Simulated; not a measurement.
# Cd2TeSe: how the settings move a single-point run, part 2 of 2

How sensitive is a single-point run of Cd2TeSe to its settings? A reference run comes first, then six runs with altered input.

Reference level DFT, PBEsol, plane waves, PAW.

## 5. Changing settings: ecutwfc 200

File input.yaml:

```yaml
crystal:
  lattice:
    - [4.48741375, 0.0, 0.0]
    - [-2.243706875, 3.8862143047, 0.0]
    - [0.0, 0.0, 7.3391998987]
  atoms:
    - { symbol: Cd, position: [0.6666666667, 0.3333333333, 0.4835517933] }
    - { symbol: Cd, position: [0.0, 0.0, 0.015103745] }
    - { symbol: Te, position: [0.0, 0.0, 0.6277962962] }
    - { symbol: Se, position: [0.6666666667, 0.3333333333, 0.1215491656] }
kpoints:
  mp_grid: { grid: [6, 6, 2] }
hamiltonian:
  xc: pbesol
scf:
  occupations: { method: fixed }
  n_extra_bands: 5
output:
  forces: true
  stress: true
  eigenvalues: true
basis:
  ecutwfc: 200
```

Run with:

```bash
$ dft run input.yaml --threads 4 --pin off --max-ram 4608MiB --backend cpu --events-out ev --progress --plain --runs-dir out
```

Output (excerpt; [...] marks lines left out):

```text
Warning: basis.ecutwfc = 200 eV is below the records' recommended 420 eV, and the density's cutoff is lower with it unless basis.ecutrho_ratio is high enough to keep the records' density cutoff: compare with a run at a higher cutoff
Warning: RAYON_NUM_THREADS=4 ignored (pool sized by the plan → 4); use --threads N
scf.n_extra_bands = 5 over 36 filled bands (N_el = 72.0): the run solves 41 bands
[...]
Pseudopotentials: kind: paw
Pseudopotential: Cd, paw, valence charge 20, recommended cutoff 420 eV (normal), Cd.paw
Pseudopotential: Te, paw, valence charge 16, recommended cutoff 420 eV (normal), Te.paw
Pseudopotential: Se, paw, valence charge 16, recommended cutoff 420 eV (normal), Se.paw
Functional definition: PBEsol
[...]
Crystal: 4 atoms, lattice volume = 127.989 Å³
Basis set: ecut = 200 eV, 809 PW (Γ), exchange–correlation on 48×48×72 points (8 copies of the dense FFT grid, shifted against one another)
Bands: 41, of which v1, the nominal top of the filled ones, is band 36 counted from 1 (35 counted from 0)
Symmetry: 6 space group operations
Space group: P3m1 (ITA 156), of the structure as read, at distance tolerance 5.0e-5 Å
k-points: 14 of 72 (time reversal used)
[...]
SCF iter   1: F=—  HF=-28663.726926 eV  |F-HF|=—  |Δ(HF+E_count)|=         —  Δρ=1.02e-1  dr2=6.51e0  ethr=1.77e-3  ⟨swp⟩=4.4  Hψ=1705  notcnv=0  defer=42
[...]
SCF iter   9: F=-28659.365695 eV  HF=-28659.365695 eV  |F-HF|=4.41e-9  |Δ(HF+E_count)|=   6.21e-8  Δρ=1.81e-6  dr2=7.01e-9  ethr=1.39e-10  ⟨swp⟩=4.6  Hψ=1774  notcnv=0
[...]
SCF converged after 9 iterations
Free energy (F): -28659.365695 eV
[...]
E sigma→0 (E₀):  -28659.365695 eV
Fermi energy:    7.041276 eV
[...]
--- Forces (eV/Å), atoms counted from 1 ---
  atom   1  Cd    -0.00000000     0.00000000     0.44845140
  atom   2  Cd     0.00000000     0.00000000    -0.37405130
  atom   3  Te    -0.00000000     0.00000000    -0.02271755
  atom   4  Se     0.00000000     0.00000000    -0.05175191
[...]
--- Stress (GPa, compression-positive) ---
       -1.348497       0.000000       0.000000
        0.000000      -1.348497       0.000000
        0.000000       0.000000      -2.771576
  P = ⅓ Tr σ = -1.8229 GPa (-18.229 kbar)
--- Band table (eV; the first three rows and the last of 14) ---
[...]
```

It took 1.8 s on 4 threads of Arm Neoverse N1, shared host; peak memory 0.34 GiB.

Changing the cutoff moves the energy by +9.07 eV/atom, and the pressure goes from -1.3 to -1.8 GPa, the gap on the mesh goes from 0.10 to 0.06 eV and the largest force goes from 0.03 to 0.45 eV/Å. The lower cutoff gives the higher energy: the smaller basis describes the state less well. The log warns that the cutoff is under what these potentials recommend, so the shift is basis error. Cost: 9 SCF cycles against 8, 1.8 s against 3.7 s.

## 6. Changed: mixing.ndim 30

File input.yaml:

```yaml
crystal:
  lattice:
    - [4.48741375, 0.0, 0.0]
    - [-2.243706875, 3.8862143047, 0.0]
    - [0.0, 0.0, 7.3391998987]
  atoms:
    - { symbol: Cd, position: [0.6666666667, 0.3333333333, 0.4835517933] }
    - { symbol: Cd, position: [0.0, 0.0, 0.015103745] }
    - { symbol: Te, position: [0.0, 0.0, 0.6277962962] }
    - { symbol: Se, position: [0.6666666667, 0.3333333333, 0.1215491656] }
kpoints:
  mp_grid: { grid: [6, 6, 2] }
hamiltonian:
  xc: pbesol
scf:
  occupations: { method: fixed }
  n_extra_bands: 5
  mixing: { ndim: 30 }
  max_iter: 79
output:
  forces: true
  stress: true
  eigenvalues: true
```

Run with:

```bash
$ dft run input.yaml --threads 4 --pin off --max-ram 4608MiB --backend cpu --events-out ev --progress --plain --runs-dir out
```

Output (excerpt; [...] marks lines left out):

```text
Warning: RAYON_NUM_THREADS=4 ignored (pool sized by the plan → 4); use --threads N
scf.n_extra_bands = 5 over 36 filled bands (N_el = 72.0): the run solves 41 bands
[...]
[... 5 set-up lines as earlier in the session ...]
[...]
Crystal: 4 atoms, lattice volume = 127.989 Å³
Basis set: ecut = 420 eV, 2539 PW (Γ), exchange–correlation on 60×60×100 points (8 copies of the dense FFT grid, shifted against one another)
Bands: 41, of which v1, the nominal top of the filled ones, is band 36 counted from 1 (35 counted from 0)
[... 2 set-up lines as earlier in the session ...]
k-points: 14 of 72 (time reversal used)
[...]
SCF iter   1: F=—  HF=-28695.659099 eV  |F-HF|=—  |Δ(HF+E_count)|=         —  Δρ=4.00e-3  dr2=2.58e-2  ethr=1.77e-3  ⟨swp⟩=4.9  Hψ=1790  notcnv=0  defer=41
[...]
SCF iter   7: F=-28695.651717 eV  HF=-28695.651717 eV  |F-HF|=7.04e-8  |Δ(HF+E_count)|=   6.80e-7  Δρ=6.77e-6  dr2=4.39e-8  ethr=1.39e-10  ⟨swp⟩=11.6  Hψ=2820  notcnv=0
[...]
SCF converged after 7 iterations
Free energy (F): -28695.651717 eV
[...]
E sigma→0 (E₀):  -28695.651717 eV
Fermi energy:    7.130624 eV
[...]
--- Forces (eV/Å), atoms counted from 1 ---
  atom   1  Cd     0.00000000     0.00000000     0.01511785
  atom   2  Cd     0.00000000     0.00000000    -0.02532375
  atom   3  Te     0.00000000     0.00000000    -0.00700272
  atom   4  Se     0.00000000     0.00000000     0.01718933
[...]
--- Stress (GPa, compression-positive) ---
       -1.238122       0.000000      -0.000000
        0.000000      -1.238122       0.000000
        0.000000       0.000000      -1.320504
  P = ⅓ Tr σ = -1.2656 GPa (-12.656 kbar)
--- Band table (eV; the first three rows and the last of 14) ---
[...]
```

Run time: 3.5 s. Hardware: 4 threads of Arm Neoverse N1, shared host; peak memory 0.44 GiB.

Same state: the changed mixing leaves the energy within 0.5 meV/atom. Cost: 7 SCF cycles against 8.

## 7. Changed: exchange pbe, correlation pbe, coeff 0.2, omega 0.5

File input.yaml:

```yaml
crystal:
  lattice:
    - [4.48741375, 0.0, 0.0]
    - [-2.243706875, 3.8862143047, 0.0]
    - [0.0, 0.0, 7.3391998987]
  atoms:
    - { symbol: Cd, position: [0.6666666667, 0.3333333333, 0.4835517933] }
    - { symbol: Cd, position: [0.0, 0.0, 0.015103745] }
    - { symbol: Te, position: [0.0, 0.0, 0.6277962962] }
    - { symbol: Se, position: [0.6666666667, 0.3333333333, 0.1215491656] }
kpoints:
  mp_grid: { grid: [6, 6, 2] }
hamiltonian:
  xc: { exchange: pbe, correlation: pbe, exx: { coeff: 0.2, omega: 0.5 } }
scf:
  occupations: { method: fixed }
  n_extra_bands: 5
output:
  forces: true
  stress: true
  eigenvalues: true
```

Run with:

```bash
$ dft run input.yaml --threads 4 --pin off --max-ram 4608MiB --backend cpu --events-out ev --progress --plain --runs-dir out
```

Output (excerpt; [...] marks lines left out):

```text
Warning: output.stress: scf.convergence.dr2_threshold = 1e-7 eV (the SCF's general default) is looser than the 4e-10 eV advised for a printed stress (1e-10 eV for each atom of the cell: 4). What an SCF threshold leaves in a stress goes as its square root, and in the free energy as the [...]
Warning: output.stress: scf.exx.energy_threshold = 1e-6 eV is looser than the 4e-8 eV advised for a stress under a hybrid functional (1e-8 eV for each atom of the cell: 4). Every SCF of the exchange loop can meet its threshold on dr2 while the loop round them stops early: no threshold on [...]
Warning: RAYON_NUM_THREADS=4 ignored (pool sized by the plan → 4); use --threads N
scf.n_extra_bands = 5 over 36 filled bands (N_el = 72.0): the run solves 41 bands
[...]
[... 4 set-up lines as earlier in the session ...]
Functional definition: unnamed
[...]
Frozen-core exchange: fock
[...]
SCF iter   5: F=-28970.553851 eV  HF=-28970.553851 eV  |F-HF|=2.18e-11  |Δ(HF+E_count)|=  5.75e-10  Δρ=2.51e-7  dr2=1.11e-10  ethr=3.24e-12  ⟨swp⟩=3.0  Hψ=1425  notcnv=0
[...]
hybrid outer 2: dexx = +1.290e-7 eV, tail = 8.01e-9 eV, Δε = 1.47e-3 eV (about 3.58e-5 eV left of the loop's levels), ΔF = 2.06e-3 eV/Å (tail 3.61e-4)
hybrid SCF converged: 2 outer / 13 inner (+5 warm-up), last move |dexx| = 1.29e-7 eV, tail = 8.01e-9 eV
Stability not checked: this state was not tested for a lower state beside it, because the functional holds exact exchange (a hybrid, or Hartree-Fock), whose exchange loop this test does not read (fock_operator; see scf.lower_state_search)
Free energy (F): -28970.553851 eV
Frozen-core exchange: fock
[...]
E sigma→0 (E₀):  -28970.553851 eV
Fermi energy:    7.069225 eV
[...]
--- Forces (eV/Å), atoms counted from 1 ---
  atom   1  Cd     0.00000000     0.00000000     0.00590699
  atom   2  Cd     0.00000000     0.00000000    -0.01618888
  atom   3  Te     0.00000000     0.00000000     0.01570943
  atom   4  Se     0.00000000     0.00000000    -0.00544670
[...]
--- Stress (GPa, compression-positive) ---
        0.728982       0.000000      -0.000000
       -0.000000       0.728982       0.000000
        0.000000       0.000000       0.711263
  P = ⅓ Tr σ = 0.7231 GPa (7.231 kbar)
--- Band table (eV; the first three rows and the last of 14) ---
[...]
```

Run time: 80 s. Hardware: 4 threads of Arm Neoverse N1, shared host; peak memory 2.7 GiB.

After a change of functional the difference of the totals has no physical meaning; the pressure goes from -1.3 to 0.7 GPa and the gap on the mesh goes from 0.10 to 0.56 eV. At this fixed cell a higher pressure means that this functional prefers a larger volume than the reference. Cost: 18 SCF cycles against 8, 80 s against 3.7 s.

## 8. Changed: exchange pbe, correlation pbe, coeff 0.4, omega 0.5

File input.yaml:

```yaml
crystal:
  lattice:
    - [4.48741375, 0.0, 0.0]
    - [-2.243706875, 3.8862143047, 0.0]
    - [0.0, 0.0, 7.3391998987]
  atoms:
    - { symbol: Cd, position: [0.6666666667, 0.3333333333, 0.4835517933] }
    - { symbol: Cd, position: [0.0, 0.0, 0.015103745] }
    - { symbol: Te, position: [0.0, 0.0, 0.6277962962] }
    - { symbol: Se, position: [0.6666666667, 0.3333333333, 0.1215491656] }
kpoints:
  mp_grid: { grid: [6, 6, 2] }
hamiltonian:
  xc: { exchange: pbe, correlation: pbe, exx: { coeff: 0.4, omega: 0.5 } }
scf:
  occupations: { method: fixed }
  n_extra_bands: 5
output:
  forces: true
  stress: true
  eigenvalues: true
```

Run with:

```bash
$ dft run input.yaml --threads 4 --pin off --max-ram 4608MiB --backend cpu --events-out ev --progress --plain --runs-dir out
```

Output (excerpt; [...] marks lines left out):

```text
Warning: output.stress: scf.convergence.dr2_threshold = 1e-7 eV (the SCF's general default) is looser than the 4e-10 eV advised for a printed stress (1e-10 eV for each atom of the cell: 4). What an SCF threshold leaves in a stress goes as its square root, and in the free energy as the [...]
Warning: output.stress: scf.exx.energy_threshold = 1e-6 eV is looser than the 4e-8 eV advised for a stress under a hybrid functional (1e-8 eV for each atom of the cell: 4). Every SCF of the exchange loop can meet its threshold on dr2 while the loop round them stops early: no threshold on [...]
Warning: RAYON_NUM_THREADS=4 ignored (pool sized by the plan → 4); use --threads N
scf.n_extra_bands = 5 over 36 filled bands (N_el = 72.0): the run solves 41 bands
[...]
[... 5 set-up lines as earlier in the session ...]
[...]
Frozen-core exchange: fock
[...]
SCF iter   3: F=-28981.209707 eV  HF=-28981.209707 eV  |F-HF|=1.46e-10  |Δ(HF+E_count)|=   5.65e-9  Δρ=6.97e-7  dr2=2.88e-10  ethr=3.13e-12 (applied; sched 1.00e-12)  ⟨swp⟩=5.6  Hψ=1876  notcnv=0
[...]
hybrid outer 3: dexx = +8.881e-9 eV, tail = 1.04e-9 eV, Δε = 5.49e-4 eV (about 4.23e-5 eV left of the loop's levels), ΔF = 1.87e-4 eV/Å (tail 2.20e-4)
hybrid SCF converged: 3 outer / 17 inner (+6 warm-up), last move |dexx| = 8.88e-9 eV, tail = 1.04e-9 eV
Stability not checked: this state was not tested for a lower state beside it, because the functional holds exact exchange (a hybrid, or Hartree-Fock), whose exchange loop this test does not read (fock_operator; see scf.lower_state_search)
Free energy (F): -28981.209707 eV
Frozen-core exchange: fock
[...]
E sigma→0 (E₀):  -28981.209707 eV
Fermi energy:    6.863757 eV
[...]
--- Forces (eV/Å), atoms counted from 1 ---
  atom   1  Cd    -0.00000000     0.00000000     0.00454027
  atom   2  Cd     0.00000000     0.00000000    -0.01069807
  atom   3  Te     0.00000000     0.00000000     0.00427257
  atom   4  Se     0.00000000     0.00000000     0.00186541
[...]
--- Stress (GPa, compression-positive) ---
        0.319181       0.000000       0.000000
        0.000000       0.319181       0.000000
        0.000000      -0.000000       0.295797
  P = ⅓ Tr σ = 0.3114 GPa (3.114 kbar)
--- Band table (eV; the first three rows and the last of 14) ---
[...]
```

It took 98 s on 4 threads of Arm Neoverse N1, shared host; peak memory 2.7 GiB.

Total energies don't compare across a change of functional; the pressure goes from -1.3 to 0.3 GPa and the gap on the mesh goes from 0.10 to 0.92 eV. At this fixed cell a higher pressure means that this functional prefers a larger volume than the reference. Cost: 23 SCF cycles against 8, 98 s against 3.7 s.

## 9. Comparison

The summary covers parts 1 to 2.

| run | ending | energy change | pressure (GPa) | gap (eV) | force (eV/Å) | cycles | time |
| --- | --- | --- | --- | --- | --- | --- | --- |
| reference | converged | 0 | -1.3 | 0.10 | 0.03 | 8 | 3.7 s |
| 1: xc_grid 3 | converged | 0.0 meV/atom | -1.3 | 0.10 | 0.03 | 8 | 3.8 s |
| 2: mp_grid.grid [4, 4, 4] | converged | +12.7 meV/atom | -1.1 | 0.10 | 0.03 | 8 | 3.6 s |
| 3: ecutwfc 200 | converged | +9.07 eV/atom | -1.8 | 0.06 | 0.45 | 9 | 1.8 s |
| 4: mixing.ndim 30 | converged | 0.0 meV/atom | -1.3 | 0.10 | 0.03 | 7 | 3.5 s |
| 5: exchange pbe, correlation pbe, coeff 0.2, omega 0.5 | converged | not comparable | 0.7 | 0.56 | 0.02 | 18 | 80 s |
| 6: exchange pbe, correlation pbe, coeff 0.4, omega 0.5 | converged | not comparable | 0.3 | 0.92 | 0.01 | 23 | 98 s |

Residual by cycle in the longest SCF loop of each run; runs are numbered as in the table. The quantity is the density residual dr2, in eV.

| cycle | reference | run 1 | run 2 | run 3 | run 4 | run 5 | run 6 |
| --- | --- | --- | --- | --- | --- | --- | --- |
| 1 | 0.0258 | 0.0258 | 0.0202 | 6.51 | 0.0258 | 0.0197 | 0.066 |
| 2 | 0.00505 | 0.00505 | 0.00365 | 0.395 | 9.9e-4 | 0.00153 | 0.00668 |
| 3 | 5.3e-4 | 5.3e-4 | 3.9e-4 | 0.0422 | 3.3e-4 | 6.2e-4 | 0.00311 |
| 4 | 7.1e-5 | 7.1e-5 | 4.8e-5 | 0.00131 | 8.2e-5 | 7.6e-5 | 3.4e-4 |
| 5 | 1.2e-5 | 1.2e-5 | 8.0e-6 | 5.2e-5 | 1.7e-5 | 5.2e-5 | 9.9e-5 |
| 6 | 1.5e-6 | 1.5e-6 | 1.0e-6 | 5.4e-6 | 4.0e-7 | 3.4e-6 | 6.2e-5 |
| 7 | 1.8e-7 | 1.8e-7 | 1.3e-7 | 7.3e-7 | 4.4e-8 | 4.2e-6 | 2.9e-6 |
| 8 | 2.0e-8 | 2.0e-8 | 1.4e-8 | 1.0e-7 | - | 8.7e-8 | - |
| 9 | - | - | - | 7.0e-9 | - | - | - |

What this shows: Of the converged runs whose energies compare with the reference's, «ecutwfc 200» moves the energy most (+9.07 eV/atom). Run 3 ran under the cutoff that the potentials recommend, as the log warns, so basis error is mixed into its values, and swamps them where the cutoff is far short. Of the variants the dearest is «exchange pbe, correlation pbe, coeff 0.4, omega 0.5» (98 s), the cheapest «ecutwfc 200» (1.8 s), on a shared host. The gap of the reference lacks spin-orbit coupling, though the cell holds Te.
